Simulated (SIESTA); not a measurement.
Crystal: GeSe.

```
Se Ge
1.0
    10.79000    0.00000    0.00000
     0.00000    3.82000    0.00000
     0.00000    0.00000    4.38000
Se Ge
4 4
Direct
  0.14800 0.25000 0.50300
  0.64800 0.25000 0.99700
  0.35200 0.75000 0.00300
  0.85200 0.75000 0.49700
  0.87900 0.25000 0.10600
  0.37900 0.25000 0.39400
  0.62100 0.75000 0.60600
  0.12100 0.75000 0.89400
```

Base run:

| Item | Value |
| --- | --- |
| Program | SIESTA 5.4.2 |
| Functional | vdW-DF2 |
| Potentials or basis | PseudoDojo 0.4 standard (PBE files) |
| Basis | DZP (energy shift 0.002 Ry) |
| Grid cutoff | 800 Ry |
| Energy shift | 0.002 Ry |
| k mesh | 3 × 7 × 6 |
| Occupations | fermi-dirac, width 0.05 eV |
| Spin | no spin polarisation |

Its results: band gap on the k mesh 0.87 eV, indirect (least direct gap 0.95 eV); pressure 14.5 GPa; largest force 1.031 eV/Å.

Problem. The run is repeated on the same cell with these changes: functional from vdW-DF2 to PBEsol; potentials or basis from PseudoDojo 0.4 standard (PBE files) to PseudoDojo 0.4 standard (PBEsol files). What comes out?

Solution. Band gap on the k mesh 0.66 eV, indirect (least direct gap 0.74 eV); pressure 4.0 GPa; largest force 0.813 eV/Å.

Caveats: semicore shells carry a single zeta, which can move pressures by several GPa and volumes by a few percent; the basis of atomic orbitals isn't converged, which shifts pressures, moduli and gaps; the potentials were made for another functional, which shifts forces and pressure (some runs).

Wall times with 8 atoms in the input: PBEsol band structure, 3.6 min; vdW-DF2 band structure, 5.8 min. They ran on one thread of Arm Neoverse V2. Launch command of the longer: `siesta GeSe.fdf > GeSe.out 2>&1`. This isn't a like-for-like benchmark. The hosts were shared, so the times are rough.
